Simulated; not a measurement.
Crystal: BiSe.

```
Bi Se
1.0
     0.00000    2.99500    2.99500
     2.99500    0.00000    2.99500
     2.99500    2.99500    0.00000
Bi Se
1 1
Direct
  0.00000 0.00000 0.00000
  0.50000 0.50000 0.50000
```

Measurements of this composition are mostly on another form, of space group No. 164.

| Quantity | Value |
| --- | --- |
| Program | unnamed code |
| Task | relaxation of cell and atoms |
| Functional | revPBE |
| Dispersion | D4 |
| Potentials or basis | built-in PAW |
| Cutoff | 420 eV (not typed: the program's choice for these potentials) |
| k mesh | 8 × 8 × 8 |
| Occupations | fermi-dirac, width 0.05 eV |
| Spin | no spin polarisation |

At the start: volume 26.87 Å³/atom.

**Question.** How do energy, volume and symmetry change on relaxing?

**Answer.** It ends after 5 steps and the volume is 27.89 Å³/atom (+3.8 %); space group Fm-3m (No. 225, to 0.05 Å).

The path:
| step | energy change (eV) | largest force (eV/Å) | volume (Å³) |
| --- | --- | --- | --- |
| 1 | 0.0000 | 0.0000 | 53.73 |
| 2 | -0.0047 | 0.0000 | 57.55 |
| 3 | -0.0151 | 0.0000 | 55.89 |
| 4 | -0.0152 | 0.0000 | 55.78 |
| 5 | -0.0155 | 0.0000 | 55.78 |

Final structure:
```
Bi Se
1.0
     0.00000    3.03269    3.03269
     3.03269    0.00000    3.03269
     3.03269    3.03269    0.00000
Bi Se
1 1
Direct
  0.00000 0.00000 0.00000
  0.50000 0.50000 0.50000
```

Caveat: the plane-wave basis is chosen anew once the cell has moved, so the energies of steps on either side of that aren't comparable; pairwise dispersion overbinds metals, which lowers pressure and volume; the PAW data sets come from PBE, with cores solved anew for the run's functional, which leaves a small shift of forces and pressure.

Timing: the revPBE+D4 cell relaxation behind this (2 atoms in its input) took 3.5 s on 2 threads of Intel Xeon 6975P-C (Granite Rapids), with a peak memory of 0.4 GiB. The command was `dft run input.yaml --threads 2 --pin off --max-ram 5632MiB --backend cpu --events-out ev --progress --plain --runs-dir out`. The host was shared, so the time is rough. The program was a development build.
